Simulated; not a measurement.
TePb$_{2}$Se: what symmetry allows forces and stress to be

```yaml
crystal:
  lattice:
    - [2.34842, 1.35586, 7.00558]
    - [-2.34842, 1.35586, 7.00558]
    - [0.00000, -2.71172, 7.00558]
  atoms:
    - { symbol: Te, position: [0.50000, 0.50000, 0.50000] }
    - { symbol: Pb, position: [0.73827, 0.73827, 0.73827] }
    - { symbol: Pb, position: [0.26173, 0.26173, 0.26173] }
    - { symbol: Se, position: [0.00000, 0.00000, 0.00000] }
```

The calculation used DFT PBE, scalar-relativistic, plane waves, PAW.

Cutoff 420 eV; k points 9×9×9 on the computed 4-atom cell (Γ-centred); Gaussian smearing, width 0.05 eV; no spin polarisation.

This distorted cell has space group R-3m, with 12 operations.

Task: Without a calculation: in which directions can each atom feel a force?

Result: A force must be left unchanged by every operation that keeps its atom in place, so it lies in the space that those operations leave fixed. Atoms that the group maps onto each other feel forces of one size.
```
atom site symmetry operations at the site equivalent to atom allowed force (Cartesian)
 Te1            -3m                      12                   1                       none
 Pb2             3m                       6                   2   along (0.00, 0.00, 1.00)
 Pb3             3m                       6                   2   along (0.00, 0.00, 1.00)
 Se4            -3m                      12                   4                       none
```

That leaves 1 independent force component of 12. A relaxation in this cell that keeps the symmetry moves the atoms in these directions alone.

Task: And the stress tensor?

Result: It must be invariant under the point group, which leaves 2 independent components: yz, xz, xy vanish; xx = yy.

Task: Do the computed values obey this?

Result: Yes. Forces (eV/Å):
```
Te1  0.000  0.000  0.000
Pb2  0.000  0.000  0.656
Pb3  0.000  0.000 -0.656
Se4  0.000  0.000  0.000
```

Stress (GPa, compression positive, xx yy zz yz xz xy): -1.64 -1.64 0.15 0.00 0.00 0.00. The program imposes the same operations on density, forces and stress, so this confirms the analysis and is no independent test of the calculation.

Spin–orbit coupling is left out, which can shift energies with elements as heavy as these.

Timing: the PBE single point behind this (4 atoms in its input) took 52 s of wall time on one thread (processor not recorded). The program was a development build.
